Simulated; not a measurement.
# SiC (Moissanite 3C) (F-43m): further runs

One crystal, SiC (Moissanite 3C), is run at these levels: PBEsol, LDA; tasks: Born charges and dielectric tensor.

Program: an electronic-structure code. These are calculated values, not measurements. Logs are shortened: lines on timing, memory, paths and dates and some standing lists are left out, and cuts for length are marked.

**The experiment to reproduce.**

“Insight into the structural, elastic and electronic properties of a new orthorhombic 6O-SiC polytype”, 2020, pmc:7200658 quotes, for a bulk crystal of SiC: band gap 2.4 eV (indirect).

From “Infrared properties of SiC particles”, 1999, arxiv:astro-ph/9903031, for a bulk crystal of SiC: high-frequency dielectric constant 6.49.

The runs below are set against these values where they give the same quantity.

## 1. The crystal as given

The structure is cubic, space group F-43m (No. 216). The conventional cell has a = 4.358 Å, b = 4.358 Å, c = 4.358 Å, α = 90.00°, β = 90.00°, γ = 90.00°. Si (site symmetry -43m) is surrounded by 4 C at 1.89 Å. C (site symmetry -43m) has 4 Si at 1.89 Å as nearest neighbours.

## 2. Born charges and dielectric tensor, PBEsol

input.yaml reads:

```yaml
crystal:
  lattice:
    - [0.0, 2.179, 2.179]
    - [2.179, 0.0, 2.179]
    - [2.179, 2.179, 0.0]
  atoms:
    - { symbol: Si, position: [0.0, 0.0, 0.0] }
    - { symbol: C, position: [0.75, 0.75, 0.75] }
hamiltonian:
  xc: pbesol
  pseudopotentials: { kind: paw }
kpoints:
  mp_grid: { grid: [10, 10, 10] }
scf:
  occupations: { method: fixed }
output:
  eigenvalues: true
dielectric:
  method: response
```

Potentials or basis: built-in PAW.

The run is started by

```bash
$ dft run input.yaml --threads 2 --pin off --max-ram 5632MiB --backend cpu --events-out ev --progress --plain --runs-dir out
```

The program printed:

```text
Warning: RAYON_NUM_THREADS=2 ignored (pool sized by the plan → 2); use --threads N
Engine: dft, aarch64-unknown-linux-gnu
Pseudopotentials: kind: paw
Pseudopotential: Si, paw, valence charge 4, recommended cutoff 420 eV (normal), Si.paw
Pseudopotential: C, paw, valence charge 4, recommended cutoff 420 eV (normal), C.paw
Functional definition: PBEsol
  exchange = pbesol_x
  correlation = pbesol_c
Crystal: 2 atoms, lattice volume = 20.692 Å³
Basis set: ecut = 420 eV, 411 PW (Γ), exchange–correlation on 48×48×48 points (8 copies of the dense FFT grid, shifted against one another)
Bands: 8, of which v1, the nominal top of the filled ones, is band 4 counted from 1 (3 counted from 0)
Symmetry: 24 space group operations
k-points: 171 of 1000 (irreducible under 4 space group operations, time reversal used)
Non-local potential: Si, projectors of the file, l = 0: 2, l = 1: 2, l = 2: 2
Non-local potential: C, projectors of the file, l = 0: 2, l = 1: 2, l = 2: 1
PAW form: soft (Blöchl's): semilocal exchange-correlation on the pseudo side does not see the compensation charge
PAW frozen core: Si, regenerated for the run's functional, and the local potential with it (the file was generated under x = pbe(κ = 0.804, μ = 0.2195149727645171), c = pbe(β = 0.06672455060314922))
PAW frozen core: C, regenerated for the run's functional, and the local potential with it (the file was generated under x = pbe(κ = 0.804, μ = 0.2195149727645171), c = pbe(β = 0.06672455060314922))
PAW one-centre angular grid: Si, 110 points (default); XC on 64 Gauss nodes
PAW one-centre angular grid: C, 110 points (default); XC on 64 Gauss nodes
Initial density: superposition of atomic densities (neutral atoms: chi_scale 0, normalization atom), corrected by the library's trained network
Initial wavefunctions: pseudopotential atomic-orbital guess
Functional: x = pbesol(κ = 0.804, μ = 0.12345679012345678), c = pbesol(β = 0.046)
SCF iter   1: F=—  HF=-868.710930 eV  |F-HF|=—  |Δ(HF+E_count)|=         —  Δρ=8.23e-3  dr2=1.69e-2  ethr=1.77e-3  ⟨swp⟩=4.8  Hψ=9652  notcnv=0  defer=285
preconditioner: auto → none  [insulator: Δε(μ)=1.138 eV  Ē_g=13.946 eV  n_scr=0 (ndim 8)  ℏωp=23.1 eV  f_vac=0.000  ε∞_Penn≈3.7]
SCF iter   2: F=—  HF=-868.706295 eV  |F-HF|=—  |Δ(HF+E_count)|=   4.63e-3  Δρ=2.41e-3  dr2=9.91e-4  ethr=2.12e-4  ⟨swp⟩=2.5  Hψ=3335  notcnv=0  defer=330
SCF iter   3: F=—  HF=-868.706019 eV  |F-HF|=—  |Δ(HF+E_count)|=   2.76e-4  Δρ=7.39e-4  dr2=7.19e-5  ethr=1.24e-5  ⟨swp⟩=2.6  Hψ=2314  notcnv=0  defer=330
SCF iter   4: F=—  HF=-868.706023 eV  |F-HF|=—  |Δ(HF+E_count)|=   3.20e-6  Δρ=1.02e-4  dr2=9.39e-7  ethr=8.98e-7  ⟨swp⟩=2.0  Hψ=2052  notcnv=0
SCF iter   5: F=—  HF=-868.706023 eV  |F-HF|=—  |Δ(HF+E_count)|=   7.97e-8  Δρ=7.93e-6  dr2=1.14e-8  ethr=1.17e-8  ⟨swp⟩=2.2  Hψ=2012  notcnv=0
SCF iter   6: F=—  HF=-868.706023 eV  |F-HF|=—  |Δ(HF+E_count)|=   2.90e-9  Δρ=1.88e-6  dr2=4.67e-10  ethr=1.42e-10  ⟨swp⟩=2.0  Hψ=1815  notcnv=0
SCF iter   7: F=-868.706023 eV  HF=-868.706023 eV  |F-HF|=1.14e-13  |Δ(HF+E_count)|=  4.49e-11  Δρ=4.54e-8  dr2=2.67e-13  ethr=1.25e-12  ⟨swp⟩=3.0  Hψ=5154  notcnv=0
SCF 1 converged in 7 iterations: F = -868.706023 eV  dr2 = 2.67e-13
NSCF: frozen V_eff on 2 k-points
DFPT response loops at Γ: preconditioner auto → none (the input reference at scf.mixing.eps_inf says where Resta's filter doesn't serve); β = 0.50; Broyden in place of MSR1
── the response to a field inside a basis, on 10×10×10 k-points: an SCF that follows is theirs, and a resumed run solves both again ──
Bands: 5, of which v1, the nominal top of the filled ones, is band 4 counted from 1 (3 counted from 0)
k-points: 110 of 1000 (irreducible under 6 space group operations, time reversal used)
Initial density: handed on by an earlier stage of this run
Initial wavefunctions: pseudopotential atomic-orbital guess (no wavefunctions were taken with the density)
Eigensolver: Dense (110 Hₖ)
SCF iter   1: F=—  HF=-868.707412 eV  |F-HF|=—  |Δ(HF+E_count)|=         —  Δρ=3.71e-4  dr2=4.12e-6  ethr=1.00e-1
preconditioner: auto → none  [insulator: Δε(μ)=1.473 eV  Ē_g=10.617 eV  n_scr=0 (ndim 8)  ℏωp=23.1 eV  f_vac=0.000  ε∞_Penn≈5.7]
SCF iter   2: F=—  HF=-868.707415 eV  |F-HF|=—  |Δ(HF+E_count)|=   2.73e-6  Δρ=1.83e-4  dr2=9.79e-7  ethr=5.15e-8
SCF iter   3: F=—  HF=-868.707416 eV  |F-HF|=—  |Δ(HF+E_count)|=   1.08e-6  Δρ=3.54e-5  dr2=2.01e-7  ethr=1.22e-8
SCF iter   4: F=-868.707416 eV  HF=-868.707416 eV  |F-HF|=1.02e-10  |Δ(HF+E_count)|=   4.79e-8  Δρ=2.95e-6  dr2=5.88e-10  ethr=2.51e-9
SCF 1 converged in 4 iterations: F = -868.707416 eV  dr2 = 5.88e-10
DFPT response loops at Γ: mixed as the last ones told, above
SCF converged after 7 iterations
Free energy (F): -868.706023 eV
Harris-Foulkes:  -868.706023 eV  (|F-HF|=1.14e-13)
Internal energy: -868.706023 eV  (E = F + TS)
E sigma→0 (E₀):  -868.706023 eV
Fermi energy:    9.418304 eV
--- Per-component energies (eV) ---
  E_band       = 28.071929
  E_kinetic    = 135.250532
  E_local      = -103.791159  (includes V_loc(G=0)·N_el)
  E_nonlocal   = 51.979946
  E_hartree    = 31.535366
  E_xc         = -104.608637
  E_vxc        = -109.133560  (∫ρ·V_xc dr)
  E_paw        = -594.340963  (= ΣΔE_a)
  E_vpaw       = -9.304576  (= ΣTr[D̂ρ^β])
  E_aug_tail   = 0.000011  (compensation charges beyond the density's cutoff)
  E_ewald      = -284.783780
  E_core_change = 0.052661  (= ΣΔE_core)
  E_smearing   = -0.000000  (= −TS)
  E_closure    = -0.000000  (closes the sum)
  Σ components = -868.706023   (vs F -868.706023, Δ=0.00e0)
--- Band table (eV; the first three rows and the last of 171) ---
  k-point 0: bands = ["-6.0029", "9.4183", "9.4183", "9.4183", "15.5856", "16.6610", "16.6610", "16.6610"]
  k-point 1: bands = ["-5.8067", "8.4036", "9.2835", "9.2835", "15.8430", "16.9050", "16.9050", "16.9360"]
  k-point 2: bands = ["-5.2266", "6.2736", "8.9747", "8.9747", "15.5503", "17.2620", "17.2620", "18.1259"]
  k-point 170: bands = ["-0.9613", "2.2990", "4.2007", "5.5226", "14.4778", "17.8170", "19.2152", "20.0544"]
--- Dielectric response (ions clamped): 3 representative field directions + reference, inside a basis on a mesh of 1000 k-points (Σ response iterations 12) ---
  ε∞ (high-frequency dielectric tensor):
        7.058919     0.000000    -0.000000
        0.000000     7.058919     0.000000
       -0.000000     0.000000     7.058919
  Born effective charges Z* (e; rows j = field, columns β = displacement):
    site 0:
         2.71803   -0.00000   -0.00000
         0.00000    2.71803    0.00000
        -0.00000    0.00000    2.71803
    site 1:
        -2.71803    0.00000    0.00000
        -0.00000   -2.71803   -0.00000
         0.00000   -0.00000   -2.71803
  Z* charge neutrality: 1.037e-3 e pre-enforcement
  solved inside a basis spanned on kpoints, on 10×10×10 k-points, its susceptibility summed on 14×14×14: ε∞ is read to err by 2.0e-2, Z* by 9.6e-3 e (field_mesh: kpoints solves on kpoints); Z* is corrected for what the basis lacks
```

Wall time 10 s (2 threads of Arm Neoverse V2, shared host); peak memory 0.4 GiB.

What came out:

- Free energy: -868.7060 eV
- Band gap on the k mesh: 1.24 eV, indirect (least direct gap 4.45 eV)
- Electronic dielectric tensor (diagonal): 7.06
- Born charges (mean of the diagonal): Si +2.72; C -2.72 e

Levels at points of the mesh, in eV from the valence-band top:
```csv
k point,band 1,band 2,band 3,band 4,band 5,band 6,band 7,band 8
"(0.00, 0.00, 0.00)",-15.42,0.00,0.00,0.00,6.17,7.24,7.24,7.24
"(0.00, 0.00, -0.50)",-11.82,-8.59,-1.06,-1.06,5.37,7.14,7.14,9.91
"(0.00, -0.50, -0.50)",-10.35,-7.83,-3.21,-3.21,1.24,4.20,13.94,13.94
"(-0.50, 0.00, 0.00)",-11.82,-8.59,-1.06,-1.06,5.37,7.14,7.14,9.91
"(-0.50, 0.00, -0.50)",-10.35,-7.83,-3.21,-3.21,1.24,4.20,13.94,13.94
```

Electronic dielectric tensor:
```
7.06 0.00 0.00
0.00 7.06 0.00
0.00 0.00 7.06
```

Born effective charge tensors (e):
atom 1, Si
```
2.72 0.00 0.00
0.00 2.72 0.00
0.00 0.00 2.72
```
atom 2, C
```
-2.72  0.00  0.00
 0.00 -2.72  0.00
 0.00  0.00 -2.72
```

## 3. Born charges and dielectric tensor, LDA

input.yaml, as its differences from that of step 2:

```diff
@@ -9,3 +9,3 @@
 hamiltonian:
-  xc: pbesol
+  xc: lda
   pseudopotentials: { kind: paw }
@@ -15,4 +15,2 @@
   occupations: { method: fixed }
-output:
-  eigenvalues: true
 dielectric:
```

Potentials or basis: built-in PAW.

The run is started by

```bash
$ dft run input.yaml --threads 2 --pin off --max-ram 5632MiB --backend cpu --events-out ev --progress --plain --runs-dir out
```

The program printed:

```text
Warning: RAYON_NUM_THREADS=2 ignored (pool sized by the plan → 2); use --threads N
[... 4 set-up lines as earlier in the session ...]
Functional definition: SPW92
  exchange = slater_x
  correlation = pw_c
Crystal: 2 atoms, lattice volume = 20.692 Å³
Basis set: ecut = 420 eV, 411 PW (Γ), exchange–correlation on 48×48×48 points (8 copies of the dense FFT grid, shifted against one another)
Bands: 8, of which v1, the nominal top of the filled ones, is band 4 counted from 1 (3 counted from 0)
[... 1 set-up line as earlier in the session ...]
k-points: 171 of 1000 (irreducible under 4 space group operations, time reversal used)
[... 2 set-up lines as earlier in the session ...]
[... 48 lines left out ...]
  E_vpaw       = -10.484907  (= ΣTr[D̂ρ^β])
  E_aug_tail   = 0.000012  (compensation charges beyond the density's cutoff)
  E_ewald      = -284.783780
  E_core_change = 0.147163  (= ΣΔE_core)
  E_smearing   = -0.000000  (= −TS)
  E_closure    = 0.000000  (closes the sum)
  Σ components = -852.194827   (vs F -852.194827, Δ=0.00e0)
--- Band table (eV; the first three rows and the last of 171) ---
  k-point 0: bands = ["-6.0747", "9.2440", "9.2440", "9.2440", "15.5111", "16.4432", "16.4432", "16.4432"]
  k-point 1: bands = ["-5.8787", "8.2459", "9.1096", "9.1096", "15.7288", "16.6851", "16.6851", "16.7355"]
  k-point 2: bands = ["-5.2987", "6.1356", "8.8015", "8.8015", "15.3977", "17.0450", "17.0450", "17.9332"]
  k-point 170: bands = ["-1.0022", "2.1431", "4.0585", "5.3750", "14.3218", "17.6338", "18.9765", "19.8609"]
--- Dielectric response (ions clamped): 3 representative field directions + reference, inside a basis on a mesh of 1000 k-points (Σ response iterations 12) ---
  ε∞ (high-frequency dielectric tensor):
        6.974333    -0.000000     0.000000
       -0.000000     6.974333     0.000000
        0.000000     0.000000     6.974333
  Born effective charges Z* (e; rows j = field, columns β = displacement):
    site 0:
         2.71610   -0.00000    0.00000
        -0.00000    2.71610    0.00000
        -0.00000    0.00000    2.71610
    site 1:
        -2.71610    0.00000   -0.00000
         0.00000   -2.71610   -0.00000
         0.00000   -0.00000   -2.71610
  Z* charge neutrality: 1.122e-3 e pre-enforcement
  solved inside a basis spanned on kpoints, on 10×10×10 k-points, its susceptibility summed on 14×14×14: ε∞ is read to err by 2.0e-2, Z* by 9.7e-3 e (field_mesh: kpoints solves on kpoints); Z* is corrected for what the basis lacks
```

It took 9.7 s on 2 threads of Arm Neoverse V2, shared host; peak memory 0.39 GiB.

What came out:

| Item | Value |
| --- | --- |
| Free energy | -852.1948 eV |
| Band gap on the k mesh | 1.32 eV, indirect (least direct gap 4.51 eV) |
| Electronic dielectric tensor (diagonal) | 6.97 |
| Born charges (mean of the diagonal) | Si +2.72; C -2.72 e |

Electronic dielectric tensor:
```
6.97 0.00 0.00
0.00 6.97 0.00
0.00 0.00 6.97
```

Born effective charge tensors (e):
atom 1, Si
```
2.72 0.00 0.00
0.00 2.72 0.00
0.00 0.00 2.72
```
atom 2, C
```
-2.72  0.00  0.00
 0.00 -2.72  0.00
 0.00  0.00 -2.72
```

## 4. Against experiment

Step 2. Against the measured gap of SiC, 2.4 eV (indirect; quoted in “Insight into the structural, elastic and electronic properties of a new orthorhombic 6O-SiC polytype”, 2020, pmc:7200658), the calculated 1.24 eV is off by -1.16 eV. The value is that of PBEsol on a finite k mesh, which can miss the band edges, without temperature or zero-point motion. Semilocal functionals fall short of measured gaps as a rule. Against the measured high-frequency dielectric constant of SiC, 6.49 (quoted in “Infrared properties of SiC particles”, 1999, arxiv:astro-ph/9903031), the calculated 7.06 is off by +8.8 %.

Step 3. Against the measured gap of SiC, 2.4 eV (indirect; quoted in “Insight into the structural, elastic and electronic properties of a new orthorhombic 6O-SiC polytype”, 2020, pmc:7200658), the calculated 1.32 eV is off by -1.08 eV. The value is that of LDA on a finite k mesh, which can miss the band edges, without temperature or zero-point motion. Semilocal functionals fall short of measured gaps as a rule. A measured high-frequency dielectric constant of SiC is 6.49 (quoted in “Infrared properties of SiC particles”, 1999, arxiv:astro-ph/9903031); the calculated 6.97 misses it by +7.5 %.
